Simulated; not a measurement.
Runs of the program on Bi2Se3 (Paraguanajuatite). It takes space group R-3m (No. 166, trigonal). The conventional cell has a = 4.143 Å, b = 4.143 Å, c = 28.636 Å, α = 90.00°, β = 90.00°, γ = 120.00°. Bi (site symmetry 3m) has 6 Se at 2.85 to 3.07 Å as nearest neighbours. Around Se (site symmetry 3m) lie 3 Bi at 2.85 Å. Se (site symmetry -3m) has 6 Bi at 3.07 Å as nearest neighbours.

```csv
level,cutoff (eV),gap on the mesh (eV),pressure (GPa),relaxed volume (Å³/atom)
LDA,420,0.03,0.0,27.13
r2SCAN,500,0.80,0.0,(a)
revPBE,420,0.90,0.0,37.69
PBEsol,420,0.12,0.0,(b)
BLYP,420,0.83,0.0,43.29
RPBE,420,0.91,0.0,37.20
```

Alike in all rows: task relaxation of cell and atoms; potentials or basis built-in PAW; no spin polarisation; cell relaxed; k mesh 8 × 8 × 8; smearing fermi-dirac 0.05 eV.

Q: Estimate the missing entries.

A: (a) 30.14; (b) 28.16.

Caveats: the plane-wave basis is chosen anew once the cell has moved, so the energies of steps on either side of that aren't comparable; spin-orbit coupling is left out, which as a rule narrows the gap of such compounds by several tenths of an eV; the PAW data sets come from PBE, with cores solved anew for the run's functional, which leaves a small shift of forces and pressure; the volume moved by over 15 % (some runs).

A k mesh can miss the band edges, and the runs leave out spin-orbit coupling on Bi, Se.

Runs at the PBE level aren't shown here.

Wall time of the runs with 5 atoms in the input: PBEsol cell relaxation, 47 s; LDA cell relaxation, 89 s; r2SCAN cell relaxation, 2.5 min; revPBE cell relaxation, 3.4 min; RPBE cell relaxation, 3.8 min; BLYP cell relaxation, 6.8 min. They ran on 2 threads of Arm Neoverse V2. This isn't a like-for-like benchmark. The hosts were shared, and the program was a development build.
